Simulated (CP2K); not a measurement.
Runs of CP2K 2026.2 on SrC2. Symmetry: I4/mmm, No. 139, tetragonal system. Conventional cell: a = 4.114 Å, b = 4.114 Å, c = 6.766 Å, α = 90.00°, β = 90.00°, γ = 90.00°. Sr (site symmetry 4/mmm) has 10 C at 2.79 to 2.97 Å as nearest neighbours. Around C (site symmetry 4mm) lie 1 C at 1.19 Å. 

| level | potentials or basis | smearing | NGRIDS | points a segment of the path (NPOINTS) | bands added on the path | CUTOFF of the grids | gap on the mesh (eV) | pressure (GPa) | largest force (eV/Å) |
| --- | --- | --- | --- | --- | --- | --- | --- | --- | --- |
| LDA | GTH_POTENTIALS Sr GTH-PADE-q10, C GTH-PADE-q4; TZVP-MOLOPT-PBE-GTH basis | fermi-dirac 0.01 eV | 5 | 8 | 4 | 600 Ry | 1.84 | 2.9 | (b) |
| PBEsol | POTENTIAL_UZH Sr GTH-PBE-q10, C GTH-PBE-q4; TZVP-MOLOPT-PBE-GTH basis | fermi-dirac 0.05 eV | 5 | 10 | 2 | 600 Ry | (a) | 6.3 | 7.08 |
| TB-mBJ | POTENTIAL_UZH Sr GTH-PBE-q10, C GTH-PBE-q4; TZVP-MOLOPT-PBE-GTH basis | fermi-dirac 0.1 eV | 4 | 10 | 6 | 900 Ry | 2.46 | - | - |
| r2SCAN | POTENTIAL_UZH Sr GTH-SCAN-q10, C GTH-SCAN-q4; TZVP-MOLOPT-SCAN-GTH basis | fermi-dirac 0.0259 eV | 5 | 8 | 6 | 1300 Ry | 2.35 | (c) | 5.88 |

Alike in all rows: task band structure; no spin polarisation; cell as given; k mesh 9 × 9 × 9.

Fill in the values left out.

(a) 1.83; (b) 5.97; (c) 6.2.

Caveats: the basis of atomic orbitals isn't converged, which shifts pressures, moduli and gaps; forces of over 1 eV/Å show positions far from the minimum, so gaps and moduli don't describe the material at rest (some runs); the potentials were made for another functional, which shifts forces and pressure (some runs); this is a model potential without an energy functional, so only levels have meaning (some runs).

A k mesh can miss the band edges, and the runs leave out spin-orbit coupling on Sr.

Wall time of the runs with 3 atoms in the input: LDA band structure, 51 s; PBEsol band structure, 56 s; r2SCAN band structure, 2.2 min; TB-mBJ band structure, 2.5 min. They ran on one thread of AMD EPYC 7R43 (Zen 3). Launch command: `OMP_NUM_THREADS=1 cp2k.psmp -i src2_bands.inp -o src2_bands.out`. This isn't a like-for-like benchmark. The hosts were shared with other jobs.
